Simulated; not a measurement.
**HfS: under pressure**

Aim: for HfS, follow cell and modes under pressure.

Method: DFT LDA, scalar-relativistic, plane waves, PAW.

1 further run of the same task is left out (set aside as unsound or not needed).

## 1. The system as given

Symmetry: P-6m2, No. 187, hexagonal system. The conventional cell has a = 3.336 Å, b = 3.336 Å, c = 3.377 Å, α = 90.00°, β = 90.00°, γ = 120.00°. Around Hf (site symmetry -6m2) lie 6 S at 2.56 Å. S (site symmetry -6m2) is surrounded by 6 Hf at 2.56 Å.

Coordinates:

```
Hf S
1.0
     3.33576    0.00000    0.00000
    -1.66788    2.88885    0.00000
     0.00000    0.00000    3.37730
Hf S
1 1
Direct
  0.00000 0.00000 0.00000
  0.66667 0.33333 0.50000
```

It goes back to an entry of the Materials Project, which need not be the stable form.

It is the result of an earlier relaxation at this level (volume 16.27 Å³/atom; gap on the mesh: none (metal)).

## 2. The cell under 5 GPa

At a set pressure the run lowers the enthalpy E + PV, so the energy alone may rise along the way.

Contents of input.yaml:

```yaml
crystal:
  lattice:
    - [3.3357621638, 0.0, 0.0]
    - [-1.6678810819, 2.8888547749, 0.0]
    - [0.0, 0.0, 3.3772988015]
  atoms:
    - { symbol: Hf, position: [0.0, 0.0, 0.0] }
    - { symbol: S, position: [0.6666666667, 0.3333333333, 0.5] }
basis:
  ecutwfc: 420
kpoints:
  mp_grid: { grid: [12, 12, 12] }
hamiltonian:
  xc: lda
scf:
  occupations: { method: fermi_dirac, width: 0.15 }
output:
  forces: true
  stress: true
  eigenvalues: true
  write_density: true
  write_potential: true
  elf: true
  volumetric_format: npy
relax:
  adjacent_minimum: "off"
  f_tol: 0.001
  max_steps: 60
  cell: { stress_tol: 0.02, p_target: 5.0 }
```

Run with:

```bash
$ dft run input.yaml --threads 1 --pin off --max-ram 3072MiB --backend cpu --events-out ev --progress --plain --runs-dir out
```

Output:

```text
Warning: RAYON_NUM_THREADS=1 ignored (pool sized by the plan → 1); use --threads N
Engine: dft, x86_64-unknown-linux-gnu
Pseudopotentials: kind: paw
Pseudopotential: Hf, paw, valence charge 26, recommended cutoff 420 eV (normal), Hf.paw
Pseudopotential: S, paw, valence charge 6, recommended cutoff 420 eV (normal), S.paw
Functional definition: SPW92
  exchange = slater_x
  correlation = pw_c
Crystal: 2 atoms, lattice volume = 32.545 Å³
Basis set: ecut = 420 eV, 635 PW (Γ)
Bands: 20, of which v1, the nominal top of the filled ones, is band 16 counted from 1 (15 counted from 0)
Symmetry: 12 space group operations
Space group: P-6m2 (ITA 187), of the structure as read, at distance tolerance 3.2e-5 Å
k-points: 133 of 1728 (time reversal used)
Non-local potential: Hf, projectors of the file, l = 0: 3, l = 1: 2, l = 2: 2, l = 3: 3
Non-local potential: S, projectors of the file, l = 0: 2, l = 1: 2, l = 2: 2
PAW form: soft (Blöchl's): semilocal exchange-correlation on the pseudo side does not see the compensation charge
PAW frozen core: Hf, regenerated for the run's functional, and the local potential with it (the file was generated under x = pbe(κ = 0.804, μ = 0.2195149727645171), c = pbe(β = 0.06672455060314922))
PAW frozen core: S, regenerated for the run's functional, and the local potential with it (the file was generated under x = pbe(κ = 0.804, μ = 0.2195149727645171), c = pbe(β = 0.06672455060314922))
PAW one-centre angular grid: Hf, 590 points (default); XC on 64 Gauss nodes
PAW one-centre angular grid: S, 110 points (default); XC on 64 Gauss nodes
Initial density: superposition of atomic densities (neutral atoms: chi_scale 0, normalization atom), corrected by the library's trained network
Initial wavefunctions: pseudopotential atomic-orbital guess
Functional: x = slater, c = lda
SCF iter   1: F=—  HF=-16349.823608 eV  |F-HF|=—  |Δ(HF+E_count)|=         —  Δρ=6.84e-3  dr2=1.25e-2  ethr=1.77e-3  ⟨swp⟩=5.0  Hψ=11488  notcnv=0
preconditioner: auto → none  [metal: Δε(μ)=0.048 eV  Ē_g=17.356 eV  σ=0.150 eV  W_gap=0.08  n_scr=8 (ndim 8)  ℏωp=35.7 eV  f_vac=0.000  D(μ)=0.24/eV (n_scr^D=0)  sad-step TF]
SCF iter   2: F=—  HF=-16349.820909 eV  |F-HF|=—  |Δ(HF+E_count)|=   2.70e-3  Δρ=4.21e-3  dr2=5.92e-3  ethr=3.91e-5  ⟨swp⟩=1.0  Hψ=3729  notcnv=0
SCF iter   3: F=—  HF=-16349.818901 eV  |F-HF|=—  |Δ(HF+E_count)|=   2.01e-3  Δρ=9.27e-4  dr2=3.60e-4  ethr=1.85e-5  ⟨swp⟩=2.0  Hψ=4266  notcnv=0
SCF iter   4: F=—  HF=-16349.818679 eV  |F-HF|=—  |Δ(HF+E_count)|=   2.22e-4  Δρ=2.55e-4  dr2=9.47e-6  ethr=1.12e-6  ⟨swp⟩=2.0  Hψ=4318  notcnv=0
SCF iter   5: F=—  HF=-16349.818672 eV  |F-HF|=—  |Δ(HF+E_count)|=   6.95e-6  Δρ=3.46e-5  dr2=3.18e-7  ethr=2.96e-8  ⟨swp⟩=2.0  Hψ=4478  notcnv=0
SCF iter   6: F=-16349.818672 eV  HF=-16349.818672 eV  |F-HF|=9.06e-8  |Δ(HF+E_count)|=   1.41e-7  Δρ=1.37e-5  dr2=7.39e-8  ethr=3.13e-10  ⟨swp⟩=9.1  Hψ=20586  notcnv=0
SCF 1 converged in 6 iterations: F = -16349.818672 eV  dr2 = 7.39e-8
  Residual-converged pass: ⟨swp⟩=1.0  Hψ=3192  notcnv=0  max |occ|·‖R‖ = 7.0e-9 eV (tolerance 1.0e-8 eV)  dr2=7.39e-8  dr2_onsite=2.93e-8  max |Δocc| = 1.8e-10
relax step   1: F+E_penalty+E_count = -16349.81867177 eV  Δ(F+E_penalty+E_count) = +0.000e0 eV  max|allowed force component| = 4.626e-18 eV/Å  Δτ_max = 0.0000 Å  P = +0.002 GPa  Ω = 32.545 Å³  (6 SCF iters, dr2 threshold 1.00e-7 eV, accepted)
Crystal: 2 atoms, lattice volume = 30.946 Å³
Basis set: ecut = 420 eV, 623 PW (Γ)
Initial density: handed on by an earlier stage of this run
Initial wavefunctions: those handed on with the density
iter 1 solved again at ethr=1.84e-5 eV; its pass at ethr=3.10e-3 eV (dr2=5.88e-3 eV) is discarded
SCF iter   1: F=—  HF=-16349.772998 eV  |F-HF|=—  |Δ(HF+E_count)|=         —  Δρ=3.29e-3  dr2=5.83e-3  ethr=1.84e-5  ⟨swp⟩=1.4  Hψ=15006  notcnv=0
preconditioner: auto → none  [metal: Δε(μ)=0.007 eV  Ē_g=17.477 eV  σ=0.150 eV  W_gap=0.01  n_scr=8 (ndim 8)  ℏωp=36.6 eV  f_vac=0.000  D(μ)=0.22/eV (n_scr^D=0)]
SCF iter   2: F=—  HF=-16349.770816 eV  |F-HF|=—  |Δ(HF+E_count)|=   2.18e-3  Δρ=1.28e-3  dr2=4.35e-4  ethr=1.82e-5  ⟨swp⟩=2.0  Hψ=4231  notcnv=0
SCF iter   3: F=—  HF=-16349.770692 eV  |F-HF|=—  |Δ(HF+E_count)|=   1.24e-4  Δρ=4.60e-4  dr2=7.43e-5  ethr=1.36e-6  ⟨swp⟩=2.0  Hψ=4795  notcnv=0
SCF iter   4: F=—  HF=-16349.770680 eV  |F-HF|=—  |Δ(HF+E_count)|=   1.20e-5  Δρ=1.50e-4  dr2=3.09e-6  ethr=2.32e-7  ⟨swp⟩=2.0  Hψ=4186  notcnv=0
SCF iter   5: F=—  HF=-16349.770681 eV  |F-HF|=—  |Δ(HF+E_count)|=   1.28e-6  Δρ=8.17e-5  dr2=9.57e-7  ethr=9.65e-9  ⟨swp⟩=2.0  Hψ=4795  notcnv=0
SCF iter   6: F=-16349.770681 eV  HF=-16349.770681 eV  |F-HF|=2.61e-8  |Δ(HF+E_count)|=   1.81e-7  Δρ=1.55e-5  dr2=2.79e-8  ethr=6.25e-10  ⟨swp⟩=6.4  Hψ=19057  notcnv=0
SCF 2 converged in 6 iterations: F = -16349.770681 eV  dr2 = 2.79e-8
relax step   2: F+E_penalty+E_count = -16349.77068094 eV  Δ(F+E_penalty+E_count) = +4.799e-2 eV  max|allowed force component| = 1.850e-17 eV/Å  Δτ_max = 0.0000 Å  P = +9.347 GPa  Ω = 30.946 Å³  energy of the carried Pulay correction = +3.520e-4 eV  (6 SCF iters, dr2 threshold 2.00e-7 eV, accepted)
Crystal: 2 atoms, lattice volume = 31.705 Å³
iter 1 solved again at ethr=6.59e-6 eV; its pass at ethr=3.10e-3 eV (dr2=2.11e-3 eV) is discarded
SCF iter   1: F=—  HF=-16349.807451 eV  |F-HF|=—  |Δ(HF+E_count)|=         —  Δρ=1.95e-3  dr2=2.05e-3  ethr=6.59e-6  ⟨swp⟩=1.4  Hψ=14524  notcnv=0
preconditioner: auto → none  [metal: Δε(μ)=0.017 eV  Ē_g=17.429 eV  σ=0.150 eV  W_gap=0.03  n_scr=8 (ndim 8)  ℏωp=36.1 eV  f_vac=0.000  D(μ)=0.24/eV (n_scr^D=0)]
SCF iter   2: F=—  HF=-16349.806661 eV  |F-HF|=—  |Δ(HF+E_count)|=   7.90e-4  Δρ=7.04e-4  dr2=1.26e-4  ethr=6.40e-6  ⟨swp⟩=2.0  Hψ=4265  notcnv=0
SCF iter   3: F=—  HF=-16349.806627 eV  |F-HF|=—  |Δ(HF+E_count)|=   3.41e-5  Δρ=2.76e-4  dr2=2.83e-5  ethr=3.94e-7  ⟨swp⟩=2.0  Hψ=4798  notcnv=0
SCF iter   4: F=—  HF=-16349.806621 eV  |F-HF|=—  |Δ(HF+E_count)|=   6.52e-6  Δρ=1.04e-4  dr2=1.37e-6  ethr=8.85e-8  ⟨swp⟩=2.0  Hψ=4216  notcnv=0
SCF iter   5: F=—  HF=-16349.806621 eV  |F-HF|=—  |Δ(HF+E_count)|=   6.15e-7  Δρ=3.93e-5  dr2=2.31e-7  ethr=6.25e-10  ⟨swp⟩=10.1  Hψ=24042  notcnv=0
SCF iter   6: F=-16349.806621 eV  HF=-16349.806621 eV  |F-HF|=6.99e-9  |Δ(HF+E_count)|=   1.09e-7  Δρ=7.80e-6  dr2=7.14e-9  ethr=6.25e-10  ⟨swp⟩=8.8  Hψ=17549  notcnv=0
SCF 3 converged in 6 iterations: F = -16349.806621 eV  dr2 = 7.14e-9
  Residual-converged pass: ⟨swp⟩=1.0  Hψ=3197  notcnv=0  max |occ|·‖R‖ = 7.0e-9 eV (tolerance 1.0e-8 eV)  dr2=7.14e-9  dr2_onsite=1.74e-8  max |Δocc| = 1.8e-10
relax step   3: F+E_penalty+E_count = -16349.80662117 eV  Δ(F+E_penalty+E_count) = -3.594e-2 eV  max|allowed force component| = 3.701e-17 eV/Å  Δτ_max = 0.0000 Å  P = +4.742 GPa  Ω = 31.705 Å³  energy of the carried Pulay correction = +1.823e-4 eV  (6 SCF iters, dr2 threshold 2.00e-7 eV, accepted)
Crystal: 2 atoms, lattice volume = 31.670 Å³
iter 1 solved again at ethr=7.76e-9 eV; its pass at ethr=3.10e-3 eV (dr2=2.48e-6 eV) is discarded
SCF iter   1: F=—  HF=-16349.805595 eV  |F-HF|=—  |Δ(HF+E_count)|=         —  Δρ=8.16e-5  dr2=2.59e-6  ethr=7.76e-9  ⟨swp⟩=2.1  Hψ=14158  notcnv=0
preconditioner: auto → none  [metal: Δε(μ)=0.079 eV  Ē_g=17.427 eV  σ=0.150 eV  W_gap=0.13  n_scr=8 (ndim 8)  ℏωp=36.1 eV  f_vac=0.000  D(μ)=0.24/eV (n_scr^D=0)]
SCF iter   2: F=—  HF=-16349.805594 eV  |F-HF|=—  |Δ(HF+E_count)|=   9.99e-7  Δρ=3.17e-5  dr2=2.51e-7  ethr=7.76e-9  ⟨swp⟩=2.0  Hψ=3792  notcnv=0
SCF iter   3: F=-16349.805594 eV  HF=-16349.805594 eV  |F-HF|=8.89e-8  |Δ(HF+E_count)|=   8.34e-8  Δρ=1.18e-5  dr2=7.31e-8  ethr=6.25e-10  ⟨swp⟩=8.5  Hψ=18758  notcnv=0
SCF 4 converged in 3 iterations: F = -16349.805594 eV  dr2 = 7.31e-8
  Residual-converged pass: ⟨swp⟩=1.0  Hψ=3192  notcnv=0  max |occ|·‖R‖ = 7.0e-9 eV (tolerance 1.0e-8 eV)  dr2=7.31e-8  dr2_onsite=2.76e-8  max |Δocc| = 9.6e-11
relax step   4: F+E_penalty+E_count = -16349.80559384 eV  Δ(F+E_penalty+E_count) = +1.027e-3 eV  max|allowed force component| = 4.626e-17 eV/Å  Δτ_max = 0.0000 Å  P = +4.963 GPa  Ω = 31.670 Å³  energy of the carried Pulay correction = +1.898e-4 eV  (3 SCF iters, dr2 threshold 2.00e-7 eV, accepted)
Crystal: 2 atoms, lattice volume = 31.666 Å³
iter 1 solved again at ethr=1.97e-9 eV; its pass at ethr=3.10e-3 eV (dr2=6.31e-7 eV) is discarded
SCF iter   1: F=—  HF=-16349.805447 eV  |F-HF|=—  |Δ(HF+E_count)|=         —  Δρ=4.00e-5  dr2=6.45e-7  ethr=1.97e-9  ⟨swp⟩=2.1  Hψ=13989  notcnv=0
preconditioner: auto → none  [metal: Δε(μ)=0.078 eV  Ē_g=17.428 eV  σ=0.150 eV  W_gap=0.13  n_scr=8 (ndim 8)  ℏωp=36.1 eV  f_vac=0.000  D(μ)=0.24/eV (n_scr^D=0)]
SCF iter   2: F=—  HF=-16349.805447 eV  |F-HF|=—  |Δ(HF+E_count)|=   2.47e-7  Δρ=1.47e-5  dr2=4.84e-8  ethr=1.97e-9  ⟨swp⟩=2.1  Hψ=4335  notcnv=0
SCF iter   3: F=-16349.805447 eV  HF=-16349.805447 eV  |F-HF|=1.13e-8  |Δ(HF+E_count)|=   1.64e-8  Δρ=6.17e-6  dr2=1.08e-8  ethr=4.99e-11  ⟨swp⟩=8.4  Hψ=17560  notcnv=0
SCF 5 converged in 3 iterations: F = -16349.805447 eV  dr2 = 1.08e-8
relax step   5: F+E_penalty+E_count = -16349.80544701 eV  Δ(F+E_penalty+E_count) = +1.468e-4 eV  max|allowed force component| = 8.789e-17 eV/Å  Δτ_max = 0.0000 Å  P = +5.000 GPa  Ω = 31.666 Å³  energy of the carried Pulay correction = +1.909e-4 eV  (3 SCF iters, dr2 threshold 1.60e-8 eV, accepted)
Initial wavefunctions: pseudopotential atomic-orbital guess (no wavefunctions were taken with the density)
iter 1 solved again at ethr=1.60e-8 eV; its pass at ethr=3.10e-3 eV (dr2=5.13e-6 eV) is discarded
SCF iter   1: F=—  HF=-16349.805258 eV  |F-HF|=—  |Δ(HF+E_count)|=         —  Δρ=3.30e-5  dr2=4.79e-8  ethr=1.60e-8  ⟨swp⟩=3.6  Hψ=20214  notcnv=0
SCF iter   2: F=—  HF=-16349.805259 eV  |F-HF|=—  |Δ(HF+E_count)|=   9.78e-7  Δρ=2.00e-5  dr2=5.45e-8  ethr=1.50e-10  ⟨swp⟩=3.0  Hψ=5767  notcnv=0
SCF iter   3: F=—  HF=-16349.805259 eV  |F-HF|=—  |Δ(HF+E_count)|=   2.18e-8  Δρ=1.09e-5  dr2=5.76e-9  ethr=1.50e-10  ⟨swp⟩=2.0  Hψ=4795  notcnv=0
SCF iter   4: F=—  HF=-16349.805259 eV  |F-HF|=—  |Δ(HF+E_count)|=   2.51e-9  Δρ=3.69e-6  dr2=8.93e-10  ethr=1.80e-11  ⟨swp⟩=2.0  Hψ=4240  notcnv=0
SCF iter   5: F=—  HF=-16349.805259 eV  |F-HF|=—  |Δ(HF+E_count)|=  3.38e-10  Δρ=8.68e-7  dr2=3.23e-11  ethr=2.79e-12  ⟨swp⟩=2.2  Hψ=4346  notcnv=0
SCF iter   6: F=-16349.805259 eV  HF=-16349.805259 eV  |F-HF|=1.82e-12  |Δ(HF+E_count)|=  3.64e-11  Δρ=8.98e-8  dr2=4.81e-13  ethr=1.00e-12  ⟨swp⟩=4.7  Hψ=13061  notcnv=0
SCF 6 converged in 6 iterations: F = -16349.805259 eV  dr2 = 4.81e-13
relax step   6: F+E_penalty+E_count = -16349.80525879 eV  Δ(F+E_penalty+E_count) = +1.882e-4 eV  max|allowed force component| = 5.551e-17 eV/Å  Δτ_max = 0.0000 Å  P = +4.999 GPa  Ω = 31.666 Å³  stress off target by 1.30e-3 GPa  SCF on the basis re-selected at this cell (its energy is not comparable with the rows above)  (6 SCF iters)
basis re-selected at this cell: Δ(F+E_penalty+E_count) = +1.882e-4 eV, ΔP = -0.000 GPa vs the last step (what re-selecting the basis moved, of the pressure what is left beyond the Pulay correction that the steps carried, after the strain that the cell walked since its last selection, with what the two solves' SCF thresholds leave and, on support functions, any second-order correction that the steps lacked; it is no measure of the basis error at this ecutwfc). This SCF's stress stands 1.30e-3 GPa from its target on what of the cell is left free (relax.cell.stress_tol is 2.00e-2 GPa) and its largest allowed force component is 5.55e-17 eV/Å (relax.f_tol is 1.00e-3 eV/Å): within both
SCF converged after 6 iterations
Free energy (F): -16349.805259 eV
Harris-Foulkes:  -16349.805259 eV  (|F-HF|=1.82e-12)
Internal energy: -16349.784864 eV  (E = F + TS)
E sigma→0 (E₀):  -16349.795062 eV
Entropy (-TS):   -0.020394 eV (-10.197 meV/atom)
Fermi energy:    19.719065 eV
--- Per-component energies (eV) ---
  E_band       = 82.014592
  E_kinetic    = 540.329745
  E_local      = -5495.671772  (includes V_loc(G=0)·N_el)
  E_nonlocal   = -1203.573745
  E_hartree    = 2595.669401
  E_xc         = -397.732050
  E_vxc        = -359.579844  (∫ρ·V_xc dr)
  E_paw        = -7254.814584  (= ΣΔE_a)
  E_vpaw       = 1409.171449  (= ΣTr[D̂ρ^β])
  E_aug_tail   = -0.000000  (compensation charges beyond the density's cutoff)
  E_ewald      = -5136.602300
  E_core_change = 2.610440  (= ΣΔE_core)
  E_smearing   = -0.020394  (= −TS)
  E_closure    = 0.000000  (closes the sum)
  Σ components = -16349.805259   (vs F -16349.805259, Δ=0.00e0)
--- Forces (eV/Å), atoms counted from 1 ---
  atom   1  Hf     0.00000000    -0.00000000     0.00000000
  atom   2  S      0.00000000    -0.00000000     0.00000000
  max |Σ_I F_I| component: 1.85e-16 eV/Å
--- Stress (GPa, compression-positive) ---
        4.999479       0.000000      -0.000000
        0.000000       4.999479      -0.000000
       -0.000000      -0.000000       4.998699
  P = ⅓ Tr σ = 4.9992 GPa (49.992 kbar)
--- Band table (eV; the first three rows and the last of 133) ---
  k-point 0: bands = ["-42.5240", "-11.3325", "-11.0358", "-11.0358", "3.1618", "7.4614", "7.4651", "7.4651", "7.4665", "7.4665", "7.5006", "7.5578", "15.7375", "15.7375", "16.0933", "16.3966", "21.9209", "22.5011", "22.5011", "23.0206"]
  k-point 1: bands = ["-42.5232", "-11.3590", "-11.0337", "-11.0337", "3.2617", "7.4592", "7.4630", "7.4630", "7.4689", "7.4689", "7.5006", "7.5579", "15.0930", "15.7769", "15.7769", "17.3082", "21.6830", "21.6830", "22.1261", "23.7574"]
  k-point 2: bands = ["-42.5211", "-11.4305", "-11.0281", "-11.0281", "3.5465", "7.4534", "7.4589", "7.4589", "7.4741", "7.4741", "7.5001", "7.5579", "13.8975", "15.8839", "15.8839", "18.3322", "20.7970", "20.7970", "22.6425", "24.0999"]
  k-point 132: bands = ["-42.4841", "-11.5486", "-11.3601", "-11.3100", "5.1784", "7.4706", "7.4720", "7.4789", "7.4794", "7.5026", "7.5389", "7.5767", "12.1271", "13.1281", "14.7202", "19.5110", "22.5518", "24.1429", "24.3286", "25.9931"]
--- Relaxed structure (5 steps of the walk, 5 accepted, 1 SCFs on fresh bases) ---
  F+E_penalty+E_count = -16349.80525879 eV   max|allowed force component| = 5.551e-17 eV/Å   (the final SCF, on the basis selected at the relaxed cell)
  cell:  # Å, volume = 31.6656 Å³
    - [3.3004321953326907, 0.0, 0.0]
    - [-1.6502160976663454, 2.858258124626155, 0.0]
    - [0.0, 0.0, 3.356725948827252]
  atoms:
    - { symbol: Hf, position: [-3.700743415524894e-17, 0.0, 0.0] }
    - { symbol: S, position: [0.6666666666666665, 0.3333333333333333, 0.49999999999999994] }
```

Run time: 2 min. Hardware: 1 thread of AMD EPYC (Zen 3), shared host; peak memory 0.42 GiB.

Step by step:

```csv
step,energy from step 1 (eV/cell),largest force component (eV/Å),pressure (GPa),volume (Å³)
1,0.0000,0.0000,0.00,32.55
2,0.0480,0.0000,9.35,30.95
3,0.0121,0.0000,4.74,31.70
4,0.0131,0.0000,4.96,31.67
5,0.0132,0.0000,5.00,31.67
6,0.0134,0.0000,5.00,31.67
```

Step 1 is the start. Step 6 repeats the geometry before it on a plane-wave basis chosen anew for that cell, so its energy need not be comparable with the rows above.

«Before» is this run's own start.

|  | before | after | change |
| --- | --- | --- | --- |
| a (Å) | 3.336 | 3.300 | -1.1 % |
| b (Å) | 3.336 | 3.300 | -1.1 % |
| c (Å) | 3.377 | 3.357 | -0.6 % |
| volume (Å³/atom) | 16.27 | 15.83 | -2.7 % |
| shortest distance (Å) | 2.561 | 2.539 | -0.9 % |
| space group (0.01 Å) | P-6m2 | P-6m2 | same |

Forces and stress were held to the start's 12 operations: a distortion of lower symmetry was not tested.

Density in a lattice plane of the grid's cell (edges 3.30 and 3.36 Å, at 0.000 of the third edge), which holds Hf.

Values in e/Å³, 12 rows by 12 columns:
```
25.07 17.86  7.06  1.70  0.43  0.22  0.20  0.22  0.43  1.70  7.06 17.86
 9.61  6.87  2.80  0.80  0.32  0.24  0.23  0.24  0.32  0.80  2.80  6.87
 2.14  1.59  0.77  0.37  0.29  0.29  0.30  0.29  0.29  0.37  0.77  1.59
 0.46  0.40  0.30  0.29  0.33  0.38  0.40  0.38  0.33  0.29  0.30  0.40
 0.21  0.21  0.23  0.29  0.38  0.47  0.50  0.47  0.38  0.29  0.23  0.21
 0.19  0.20  0.23  0.30  0.41  0.50  0.54  0.50  0.41  0.30  0.23  0.20
 0.21  0.21  0.23  0.29  0.38  0.47  0.50  0.47  0.38  0.29  0.23  0.21
 0.46  0.40  0.30  0.29  0.33  0.38  0.40  0.38  0.33  0.29  0.30  0.40
 2.14  1.59  0.77  0.37  0.29  0.29  0.30  0.29  0.29  0.37  0.77  1.59
 9.61  6.87  2.80  0.80  0.32  0.24  0.23  0.24  0.32  0.80  2.80  6.87
25.07 17.86  7.06  1.70  0.43  0.22  0.20  0.22  0.43  1.70  7.06 17.86
35.47 25.30  9.96  2.32  0.51  0.22  0.20  0.22  0.51  2.32  9.96 25.30
```
Columns run along the first of these edges and rows up along the second, over one cell in 12 and 12 even steps from the bottom left corner. Atoms in the plane (fractional): Hf at (1.00, 0.00).

ELF in the same plane.

Ten even steps from ' ' (0.14) to '@' (0.84):
```
@@@@@@@@@@##++::..  ..::::::..  ..::++##@@@@@@@@
@@@@@@@@%%**==..    ..::::::..    ..==**%%@@@@@@
@@@@@@%%**==::      ..::--::..      ::==**%%@@@@
%%%%##**==::      ..----==----..      ::==**##%%
++++==--..      ..--==++++++==--..      ..--==++
::....        ..--++****##****++--..        ....
          ..::==++**##########**++==::..        
        ..::==++####%%%%%%%%%%####++==::..      
........::--++**##%%%%%%%%%%%%%%##**++==::......
......::--==++####%%%%%%%%%%%%%%####++==--::....
........::--++**##%%%%%%%%%%%%%%##**++==::......
        ..::==++####%%%%%%%%%%####++==::..      
          ..::==++**##########**++==::..        
::....        ..--++****##****++--..        ....
++++==--..      ..--==++++++==--..      ..--==++
%%%%##**==::      ..----==----..      ::==**##%%
@@@@@@%%**==::      ..::--::..      ::==**%%@@@@
@@@@@@@@%%**==..    ..::::::..    ..==**%%@@@@@@
@@@@@@@@@@##++::..  ..::::::..  ..::++##@@@@@@@@
%%@@@@@@@@%%++::..  ..::::::..  ..::++%%@@@@@@@@
```
Columns run along the first of these edges and rows up along the second, over one cell in 24 and 20 even steps from the bottom left corner. Atoms in the plane (fractional): Hf at (1.00, 0.00).

Both are smooth fields of the valence electrons: close to the nuclei they are not physical.

Outside the cores ELF peaks at 0.86 beside S, off the lines to its neighbours, 0.9 Å from S; 0.86 in the shell around S, 0.8 Å from S; 0.75 between the atoms, 1.9 Å from Hf.

## 3. Variant: occupations.method gaussian, occupations.width 0.1

Changes to input.yaml since step 2:

```diff
@@ -15,11 +15,7 @@
 scf:
-  occupations: { method: fermi_dirac, width: 0.15 }
+  occupations: { method: gaussian, width: 0.1 }
 output:
   forces: true
+  eigenvalues: true
   stress: true
-  eigenvalues: true
-  write_density: true
-  write_potential: true
-  elf: true
-  volumetric_format: npy
 relax:
```

Run with:

```bash
$ dft run input.yaml --threads 1 --pin off --max-ram 3072MiB --backend cpu --events-out ev --progress --plain --runs-dir out
```

Output, cut to the lines that bear on the results:

```text
Warning: RAYON_NUM_THREADS=1 ignored (pool sized by the plan → 1); use --threads N
[...]
Pseudopotentials: kind: paw
Pseudopotential: Hf, paw, valence charge 26, recommended cutoff 420 eV (normal), Hf.paw
Pseudopotential: S, paw, valence charge 6, recommended cutoff 420 eV (normal), S.paw
Functional definition: SPW92
[...]
Crystal: 2 atoms, lattice volume = 32.545 Å³
Basis set: ecut = 420 eV, 635 PW (Γ)
[...]
--- Relaxed structure (5 steps of the walk, 5 accepted, 1 SCFs on fresh bases) ---
  F+E_penalty+E_count = -16349.79784939 eV   max|allowed force component| = 1.388e-17 eV/Å   (the final SCF, on the basis selected at the relaxed cell)
  cell:  # Å, volume = 31.6641 Å³
    - [3.3001380929522353, 0.0, 0.0]
    - [-1.6500690464761176, 2.8580034244933668, 0.0]
    - [0.0, 0.0, 3.3571668216529873]
  atoms:
    - { symbol: Hf, position: [-3.700743415524894e-17, 0.0, 0.0] }
    - { symbol: S, position: [0.6666666666666666, 0.33333333333333337, 0.5] }
```

It took 1.8 min on 1 thread of AMD EPYC (Zen 3), shared host; peak memory 0.42 GiB.

| run | ending | energy change | pressure (GPa) | gap (eV) | force (eV/Å) | cycles | time |
| --- | --- | --- | --- | --- | --- | --- | --- |
| step 2 | converged | 0 | 5.0 | 0.00 | 0.00 | 30 | 2 min |
| variant | converged | -1.2 meV/atom (σ→0) | 5.0 | 0.00 | 0.00 | - | 1.8 min |

Changing the smearing moves the energy by -1.2 meV/atom (σ→0 values).

(Part 1 of 4 ends here.)
